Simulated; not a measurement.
CuCl2:

```
Cu Cl
1.0
    -2.25486    2.25486    6.85990
     2.25486   -2.25486    6.85990
     2.25486    2.25486   -6.85990
Cu Cl
1 2
Direct
  0.00000 0.00000 0.00000
  0.00000 0.50000 0.50000
  0.50000 0.00000 0.50000
```

Measurements of this composition are mostly on another form, of space group No. 12.

- Program: an electronic-structure code
- Task: relaxation of cell and atoms
- Functional: LDA
- Potentials or basis: built-in PAW
- Cutoff: 420 eV (not typed: the program's choice for these potentials)
- k mesh: 8 × 8 × 8
- Occupations: fermi-dirac, width 0.05 eV
- Spin: no spin polarisation

At the start: volume 46.50 Å³/atom.

Task: How do energy, volume and symmetry change on relaxing?

Result: It ends after 5 steps and the volume is 43.89 Å³/atom (-5.6 %); space group I4/mmm (No. 139, to 0.05 Å).

Step by step:
| step | energy change (eV) | largest force (eV/Å) | volume (Å³) |
| --- | --- | --- | --- |
| 1 | 0.0000 | 0.0000 | 139.51 |
| 2 | -0.0515 | 0.0000 | 135.75 |
| 3 | -0.0689 | 0.0000 | 131.48 |
| 4 | -0.0695 | 0.0000 | 131.67 |
| 5 | -0.0688 | 0.0000 | 131.67 |

Final structure:
```
CELL_PARAMETERS angstrom
-2.19503 2.19503 6.83210
2.19503 -2.19503 6.83210
2.19503 2.19503 -6.83210
ATOMIC_POSITIONS crystal
Cu 0.00000 0.00000 0.00000
Cl 0.00000 0.50000 0.50000
Cl 0.50000 0.00000 0.50000
```

Caveat: the plane-wave basis is chosen anew once the cell has moved, so the energies of steps on either side of that aren't comparable; an odd number of electrons without spin polarisation forces a metal; a magnetic or distorted state may lie lower; the run has no spin polarisation; the PAW data sets come from PBE, with cores solved anew for the run's functional, which leaves a small shift of forces and pressure.

Time and hardware: the LDA cell relaxation behind this (3 atoms in its input) took 29 s of wall time on 2 threads of Intel Xeon Platinum 8259CL (Skylake/Cascade Lake), with a peak memory of 0.58 GiB. The command was `dft run input.yaml --threads 2 --pin off --max-ram 5632MiB --backend cpu --events-out ev --progress --plain --runs-dir out`. The host was shared with other jobs. The program was a development build.
